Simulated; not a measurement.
**NbRu: the effect of target pressure**

NbRu:

```
Ru Nb
1.0
     3.18400    0.00000    0.00000
     0.00000    3.18400    0.00000
     0.00000    0.00000    3.18400
Ru Nb
1 1
Direct
  0.50000 0.50000 0.50000
  0.00000 0.00000 0.00000
```

Alike in all runs:

| Property | Result |
| --- | --- |
| Program | unnamed code |
| Task | relaxation of cell and atoms |
| Functional | PBEsol |
| Potentials or basis | all-electron LAPW, scalar-relativistic |
| Basis error allowed | 0.001 eV/atom |
| k mesh | 8 × 8 × 8 |
| Occupations | fermi-dirac, width 0.05 eV |
| Spin | no spin polarisation |

Each run relaxes the cell or the atoms first.

```csv
target pressure,relaxed volume (Å³/atom)
0 GPa,15.48
5 GPa,?
10 GPa,14.92
20 GPa,14.45
30 GPa,14.05
```

**Question.** What does the run with target pressure 5 GPa give?

**Answer.** Relaxed volume 15.19 Å³/atom.

Worked out: In Murnaghan's law V^(-B') rises as a straight line in P. The other rows fit best with B' = 4.2, V0 = 15.48 Å³/atom and B0 = 251 GPa, which gives 15.19 Å³/atom at 5 GPa, against the run's 15.19.

Timing: 5 timed runs behind this (PBEsol cell relaxation; inputs of 2 atoms) took 25 to 28 s of wall time each (median 27 s), on one thread of Intel Xeon 6975P-C (Granite Rapids). The hosts were shared, so the times are rough. The program was a development build.
